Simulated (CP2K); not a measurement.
Runs of CP2K 2026.2 on ThSeO. Symmetry: P4/nmm, No. 129, tetragonal system. Conventional cell: a = 4.038 Å, b = 4.038 Å, c = 7.030 Å, α = 90.00°, β = 90.00°, γ = 90.00°. Around Th (site symmetry 4mm) lie 4 O at 2.38 Å. Around Se (site symmetry 4mm) lie 5 Th at 3.15 to 3.16 Å and 4 O at 3.29 Å and 4 Se at 3.39 Å. O (site symmetry -4m2) has 4 Th at 2.38 Å as nearest neighbours. 

```tsv
task	level	potentials or basis	U	cell	k mesh	smearing	EPS_DEFAULT	PLUS_U_METHOD	CUTOFF of the grids	cutoff radius of the dispersion sum (A)	k points reduced by the point group	gap on the mesh (eV)	pressure (GPa)	largest force (eV/Å)
single point	PBE+D4+U	GTH_POTENTIALS Th GTH-PBE-q12, Se GTH-PBE-q6, O GTH-PBE-q6; DZVP-MOLOPT-SR-GTH basis	Th f U = 4 eV	volume scaled by 0.96; conventional cell	5 × 5 × 3	fermi-dirac 0.0259 eV	1.0E-10	MULLIKEN	600 Ry	20	-	(a)	-	2.03
single point	RPBE	GTH_POTENTIALS Th GTH-PBE-q12, Se GTH-PBE-q6, O GTH-PBE-q6; DZVP-MOLOPT-SR-GTH basis	-	as given	5 × 5 × 3	fermi-dirac 0.01 eV	1.0E-9	-	600 Ry	-	-	0.89	4.5	1.49
single point	PBE	GTH_POTENTIALS Th GTH-PBE-q12; POTENTIAL_UZH Se GTH-PBE-q6, O GTH-PBE-q6; TZVP-MOLOPT-SR-GTH, TZVP-MOLOPT-PBE-GTH basis	-	as given	7 × 7 × 4	fermi-dirac 0.05 eV	1.0E-10	-	600 Ry	-	yes	(b)	2.4	1.36
single point	RPBE	GTH_POTENTIALS Th GTH-PBE-q12, Se GTH-PBE-q6, O GTH-PBE-q6; DZVP-MOLOPT-SR-GTH basis	-	as given	5 × 5 × 3	fermi-dirac 0.01 eV	1.0E-9	-	600 Ry	-	yes	0.89	4.5	1.49
band structure	PBEsol+D3	GTH_POTENTIALS Th GTH-PBE-q12, Se GTH-BLYP-q6, O GTH-BLYP-q6; TZVP-MOLOPT-SR-GTH, TZVP-MOLOPT-GTH basis	-	volume scaled by 1.04	5 × 5 × 3	fermi-dirac 0.01 eV	1.0E-9	-	700 Ry	20	yes	0.76	(c)	0.75
```

Alike in all rows: no spin polarisation.

**Question.** Fill in the values left out.

**Answer.** (a) 0.82; (b) 0.79; (c) -8.0.

Caveats: spin-orbit coupling is left out, which moves the levels of the heavy elements; the basis of atomic orbitals isn't converged, which shifts pressures, moduli and gaps; an odd mesh through Γ misses points on the zone boundary, where band edges often lie (some runs); the potentials were made for another functional, which shifts forces and pressure (some runs); this program's U acts on Mulliken populations of all basis functions of the shell, so it isn't the U of plane-wave codes (some runs); energies scatter by some meV and the pressure isn't listed (some runs); forces of over 1 eV/Å show positions far from the minimum, so gaps and moduli don't describe the material at rest (some runs).

A k mesh can miss the band edges, and the runs leave out spin-orbit coupling on Se, Th.

Wall times with 6 atoms in the input: RPBE single point (2 runs), 98 s to 1.8 min each; PBE+D4+U single point, 2.2 min; PBEsol+D3 band structure, 2.7 min; PBE single point, 2.8 min. They ran on 2 threads of Arm Neoverse V1 or Arm Neoverse V2. Launch command of the longest: `OMP_NUM_THREADS=2 cp2k.psmp -i thseo_scf.inp -o thseo_scf.out`. The times give a sense of scale, and aren't a controlled comparison. The hosts were shared, so the times are rough.
